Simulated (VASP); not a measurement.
# Al2O3 (R3m) in VASP: single point with LDA

Aim: the single point of Al2O3 with LDA.

All numbers are computed with VASP 6.6.1; they aren't measurements. Logs are shortened: lines on timing, memory, paths and dates and some standing lists are left out, and cuts for length are marked.

### Step 1. Starting point

It takes space group R3m (No. 160, trigonal). The conventional cell has a = 3.002 Å, b = 3.002 Å, c = 17.300 Å, α = 90.00°, β = 90.00°, γ = 120.00°. Al (site symmetry 3m) has 6 O at 1.96 to 1.98 Å as nearest neighbours. Al (site symmetry 3m) has 5 O at 1.73 to 1.96 Å as nearest neighbours. O (site symmetry 3m) has 3 Al at 1.73 Å as nearest neighbours. O (site symmetry 3m) has 4 Al at 1.92 to 1.98 Å as nearest neighbours. O (site symmetry 3m) has 4 Al at 1.96 Å as nearest neighbours.

Measurements of this composition are mostly on another form, of space group No. 167.

### Step 2. Single point, LDA

File INCAR:

```
ALGO = Fast ; EDIFF = 1E-6
ENCUT = 520 ; ISIF = 2
ISMEAR = 0 ; LASPH = T
LCHARG = F ; LREAL = F
LWAVE = F ; NBANDS = 20
NELM = 100 ; PREC = Accurate
SIGMA = 0.1
```

File KPOINTS:

```
k-points
0
Gamma
  9 9 9
```

File POSCAR:

```
Al2O3
1.0
    1.5008432480      0.8665122532      5.7667137800
   -1.5008432480      0.8665122532      5.7667137800
    0.0000000000     -1.7330245065      5.7667137800
Al O
2 3
Direct
    0.8070612800      0.8070612800      0.8070612800
    0.3067396100      0.3067396100      0.3067396100
    0.9718274100      0.9718274100      0.9718274100
    0.4178758700      0.4178758700      0.4178758700
    0.1934948100      0.1934948100      0.1934948100
```

Potentials or basis: VASP PAW LDA potentials, release 64 (Al, O).

The run is started by

```bash
$ cat potpaw_LDA.64/Al/POTCAR potpaw_LDA.64/O/POTCAR > POTCAR
$ mpirun -np 1 vasp_std > vasp.out
```

OUTCAR:

```text
EDIFF = 1E-6
   ENCUT = 520
   ISIF = 2
   ISMEAR = 0
   LASPH = T
   LREAL = F
   NELM = 100
   PREC = Accurate

 ion  position               nearest neighbor table
   1  0.807  0.807  0.807-   5 1.96   5 1.96   5 1.96   4 1.98   4 1.98   4 1.98   2 3.36   2 3.36
                             2 3.36
   2  0.307  0.307  0.307-   3 1.73   3 1.73   3 1.73   4 1.92   5 1.96   1 3.36   1 3.36   1 3.36

   3  0.972  0.972  0.972-   2 1.73   2 1.73   2 1.73
   4  0.418  0.418  0.418-   2 1.92   1 1.98   1 1.98   1 1.98
   5  0.193  0.193  0.193-   2 1.96   1 1.96   1 1.96   1 1.96

  LATTYP: Found a trigonal (rhomboedric) cell.
 ALAT       =     6.0214916558
 COS(alpha) =     0.8757511181

  Lattice vectors:

 A1 = (   1.5008432480,   0.8665122532,   5.7667137800)
 A2 = (  -1.5008432480,   0.8665122532,   5.7667137800)
 A3 = (   0.0000000000,  -1.7330245065,   5.7667137800)

Analysis of symmetry for initial positions (statically):
=====================================================================
 Subroutine PRICEL returns:
 Original cell was already a primitive cell.

 Routine SETGRP: Setting up the symmetry group for a
 trigonal (rhombohedral) supercell.

 Subroutine GETGRP returns: Found  6 space group operations
 (whereof  6 operations were pure point group operations)
 out of a pool of 12 trial point group operations.

The static configuration has the point symmetry C_3v.

Analysis of symmetry for dynamics (positions and initial velocities):
=====================================================================
 Subroutine PRICEL returns:
 Original cell was already a primitive cell.

 Routine SETGRP: Setting up the symmetry group for a
 trigonal (rhombohedral) supercell.

 Subroutine GETGRP returns: Found  6 space group operations
 (whereof  6 operations were pure point group operations)
 out of a pool of 12 trial point group operations.

The dynamic configuration has the point symmetry C_3v.

 Subroutine INISYM returns: Found  6 space group operations
 (whereof  6 operations are pure point group operations),
 and found     1 'primitive' translations

----------------------------------------------------------------------------------------

                                     Primitive cell

  volume of cell :      44.9976

  direct lattice vectors                    reciprocal lattice vectors
     1.500843248  0.866512253  5.766713780     0.333146050  0.192341962  0.057802996
    -1.500843248  0.866512253  5.766713780    -0.333146050  0.192341962  0.057802996
     0.000000000 -1.733024507  5.766713780     0.000000000 -0.384683923  0.057802996

  length of vectors
     6.021491656  6.021491656  6.021491656     0.389002452  0.389002452  0.389002452

  position of ions in fractional coordinates (direct lattice)
     0.807061280  0.807061280  0.807061280
     0.306739610  0.306739610  0.306739610
     0.971827410  0.971827410  0.971827410
     0.417875870  0.417875870  0.417875870
     0.193494810  0.193494810  0.193494810

  ion indices of the primitive-cell ions
   primitive index   ion index
                 1           1
                 2           2
                 3           3
                 4           4
                 5           5

----------------------------------------------------------------------------------------

 KPOINTS: k-points

Automatic generation of k-mesh.
 Grid dimensions read from file:
 generate k-points for:    9    9    9

 Generating k-lattice:

  Cartesian coordinates                     Fractional coordinates (reciprocal lattice)
     0.037016228  0.021371329  0.006422555     0.111111111  0.000000000  0.000000000
    -0.037016228  0.021371329  0.006422555     0.000000000  0.111111111  0.000000000
     0.000000000 -0.042742658  0.006422555     0.000000000  0.000000000  0.111111111

  Length of vectors
     0.043222495  0.043222495  0.043222495

  Shift w.r.t. Gamma in fractional coordinates (k-lattice)
     0.000000000  0.000000000  0.000000000

 Subroutine IBZKPT returns following result:
 ===========================================

 Found     85 irreducible k-points:

 Following reciprocal coordinates:
            Coordinates               Weight
  0.000000  0.000000  0.000000      1.000000
  0.111111 -0.000000 -0.000000      6.000000
  0.222222 -0.000000  0.000000      6.000000
  0.333333 -0.000000  0.000000      6.000000
  0.444444 -0.000000  0.000000      6.000000
  0.111111  0.111111  0.000000      6.000000
[... 16 lines left out ...]
 -0.333333  0.333333  0.000000      6.000000
  0.444444  0.444444  0.000000      6.000000
 [... further k-points ...]
   k-points           NKPTS =     85   k-points in BZ     NKDIM =     85   number of bands    NBANDS=     20
   number of dos      NEDOS =    301   number of ions     NIONS =      5
   total plane-waves  NPLWV = 110592
   dimension x,y,z NGX =    48 NGY =   48 NGZ =   48
   dimension x,y,z NGXF=    96 NGYF=   96 NGZF=   96
   ions per type =               2   3
   NGX,Y,Z   is equivalent  to a cutoff of  13.25, 13.25, 13.25 a.u.
   NGXF,Y,Z  is equivalent  to a cutoff of  26.50, 26.50, 26.50 a.u.
 SYSTEM =  unknown system
   PREC   = accura    normal or accurate (medium, high low for compatibility)
   ISTART =      0    job   : 0-new  1-cont  2-samecut
   ICHARG =      2    charge: 1-file 2-atom 10-const
   ISPIN  =      1    spin polarized calculation?
   LNONCOLLINEAR =      F non collinear calculations
   LSORBIT =      F    spin-orbit coupling
   LASPH  =      T    aspherical Exc in radial PAW
   ENCUT  =  520.0 eV  38.22 Ry    6.18 a.u.  11.20 11.20 11.20*2*pi/ulx,y,z
   NELM   =    100;   NELMIN=  2; NELMDL= -5     # of ELM steps
   EDIFF  = 0.1E-05   stopping-criterion for ELM
   LREAL  =      F    real-space projection
   EDIFFG = 0.1E-04   stopping-criterion for IOM
   NSW    =      0    number of steps for IOM
   IBRION =     -1    ionic relax: 0-MD 1-quasi-New 2-CG
   NFREE  =      0    steps in history (QN), initial steepest desc. (CG)
   ISIF   =      2    stress and relaxation
   ISYM   =      2    0-nonsym 1-usesym 2-fastsym
   POTIM  = 0.5000    time-step for ionic-motion
   TEBEG  =    0.0;   TEEND  =   0.0 temperature during run
   PSTRESS=    0.0 pullay stress
   NELECT =      24.0000    total number of electrons
   NUPDOWN=      -1.0000    fix difference up-down
   EMIN   =  10.00;   EMAX   =-10.00  energy-range for DOS
   EFERMI =   0.00;   METHOD = LEGACY
   ISMEAR =     0;   SIGMA  =   0.10  broadening in eV -4-tet -1-fermi 0-gaus
   EFERMI_NEDOS =   21; number of points for ismear=-14 and -15
   IALGO  =     68    algorithm
   IMIX   =      4    mixing-type and parameters
     AMIX     =   0.40;   BMIX     =  1.00
     AMIX_MAG =   1.60;   BMIX_MAG =  1.00
  volume/ion in A,a.u.               =       9.00        60.73
  Fermi-wavevector in a.u.,A,eV,Ry     =   1.327645  2.508886 23.982196  1.762642
  Thomas-Fermi vector in A             =   2.456942
   LORBIT       =      0    0 simple, 1 ext, 2 COOP (PROOUT), +10 PAW based schemes
   GGA     = CA    functional components
   LHFCALC =     F    Hartree Fock is set to
   AEXX    =    0.0000 exact exchange contribution
   IVDW    =     0    specifies the selected vdW correction
   LEPSILON=     F    determine dielectric tensor
   LRPA    =     F    only Hartree local field effects (RPA)
 non-spin polarized calculation
 RMM-DIIS sequential band-by-band and
 Gauss-broadening in eV      SIGMA  =   0.10
  energy-cutoff  :      520.00
  volume of cell :       45.00
 maximum number of plane-waves:      1236
 NGX is ok and might be reduce to    48
   NGX = 23   NGY = 23   NGZ = 23

 number of electron      24.0000000 magnetization

 Free energy of the ion-electron system (eV)
  ---------------------------------------------------
  ext. energy  EPLUGINS =         0.00000000
  ---------------------------------------------------
  free energy    TOTEN  =       -40.95963143 eV

  energy without entropy =      -40.95963143  energy(sigma->0) =      -40.95963143

 E-fermi :   6.5109     XC(G=0): -11.8386

 val. band max:        6.0255589371   @ k =   0.0000   0.0000   0.0000
 cond. band min:      10.2467174603   @ k =   0.0000   0.0000   0.0000
 fundamental gap:      4.2211585233
 Fermi energy:         6.5108527211

 k-point     1 :       0.0000    0.0000    0.0000
  band No.  band energies     occupation
      1     -13.5923      2.00000
      2     -11.7859      2.00000
      3     -10.6152      2.00000
      4       0.9591      2.00000
      5       1.5134      2.00000
      6       2.1166      2.00000
[... 12 lines left out ...]
     19      19.7279      0.00000
     20      19.7279      0.00000

 k-point     2 :       0.1111   -0.0000   -0.0000
  band No.  band energies     occupation
      1     -13.4601      2.00000
      2     -11.7130      2.00000
      3     -10.5599      2.00000
      4       0.6250      2.00000
      5       1.4100      2.00000
      6       2.0372      2.00000
[... 12 lines left out ...]
     19      19.7716      0.00000
     20      20.0641      0.00000

 k-point     3 :       0.2222   -0.0000    0.0000
  band No.  band energies     occupation
      1     -13.0967      2.00000
      2     -11.5142      2.00000
      3     -10.4396      2.00000
      4      -0.1152      2.00000
      5       1.0177      2.00000
      6       1.8465      2.00000
[... 12 lines left out ...]
     19      19.6652      0.00000
     20      20.1642      0.00000

 k-point     4 :       0.3333   -0.0000    0.0000
  band No.  band energies     occupation
      1     -12.6152      2.00000
      2     -11.2459      2.00000
      3     -10.3704      2.00000
      4      -0.9161      2.00000
      5       0.5214      2.00000
      6       1.3910      2.00000
[... 429 lines left out ...]
 k-point    23 :      -0.3333    0.3333    0.0000
  band No.  band energies     occupation
      1     -11.9971      2.00000
      2     -10.6810      2.00000
      3     -10.5886      2.00000
      4      -0.6605      2.00000
      5      -0.4704      2.00000
      6       0.6017      2.00000
[... 12 lines left out ...]
     19      19.9109      0.00000
     20      20.2317      0.00000

 k-point    24 :       0.4444    0.4444    0.0000
  band No.  band energies     occupation
      1     -12.2170      2.00000
      2     -11.0484      2.00000
      3     -10.4148      2.00000
      4      -1.3257      2.00000
      5      -0.0831      2.00000
      6       1.0117      2.00000
[... 12 lines left out ...]
     19      19.1799      0.00000
     20      21.0115      0.00000

 [... further k-points ...]

------------------------ aborting loop because EDIFF is reached ----------------------------------------

  FORCE on cell =-STRESS in cart. coord.  units (eV):
  Direction    XX          YY          ZZ          XY          YZ          ZX
  --------------------------------------------------------------------------------------
  -------------------------------------------------------------------------------------
  Total       -0.6779449     -0.6779449     -1.0608071      0.0000000      0.0000000      0.0000000
  in kB      -24.1387775    -24.1387775    -37.7708984      0.0000000      0.0000000      0.0000000
  external PRESSURE =     -28.6828178 kB  Pullay stress =       0.0000000 kB

 VOLUME and BASIS-vectors are now :
 -----------------------------------------------------------------------------
  energy-cutoff  :      520.00
  volume of cell :       45.00
      direct lattice vectors                 reciprocal lattice vectors
     1.500843248  0.866512253  5.766713780     0.333146050  0.192341962  0.057802996
    -1.500843248  0.866512253  5.766713780    -0.333146050  0.192341962  0.057802996
     0.000000000 -1.733024507  5.766713780     0.000000000 -0.384683923  0.057802996

 POSITION                                       TOTAL-FORCE (eV/Angst)
 -----------------------------------------------------------------------------------
      0.00000     -0.00000     13.96227         0.000000      0.000000     -0.020145
      0.00000     -0.00000      5.30664         0.000000     -0.000000      0.002528
      0.00000     -0.00000     16.81275         0.000000      0.000000     -0.001574
      0.00000     -0.00000      7.22931         0.000000     -0.000000      0.014339
      0.00000     -0.00000      3.34749         0.000000     -0.000000      0.004852
 -----------------------------------------------------------------------------------
    total drift:                               -0.000000     -0.000000     -0.000089

  FREE ENERGIE OF THE ION-ELECTRON SYSTEM (eV)
  ---------------------------------------------------
  free  energy   TOTEN  =       -40.9596314297 eV

  energy  without entropy=      -40.9596314297  energy(sigma->0) =      -40.95963143
```

Run time: 7.9 min. Hardware: 1 thread of Intel Xeon Platinum 8375C at 2.90GHz (Ice Lake), shared host; peak memory 0.27 GiB.

Results:

```yaml
Free_energy: -40.9596 eV
Pressure: -2.9 GPa
Largest_force: 0.020 eV/Å
Band_gap_on_the_k_mesh: 4.22 eV, direct
```

Forces on the atoms (eV/Å):
```
Al   0.000  0.000 -0.020
Al   0.000  0.000  0.003
O    0.000  0.000 -0.002
O    0.000  0.000  0.014
O    0.000  0.000  0.005
```

Levels at points of the mesh, in eV from the valence-band top:
```tsv
k point	band 9	band 10	band 11	band 12	band 13	band 14	band 15	band 16
(0.00, 0.00, 0.00)	-1.93	-1.04	-1.04	0.00	4.22	7.51	7.68	12.22
```

Caveat: an odd mesh through Γ misses points on the zone boundary, where band edges often lie.
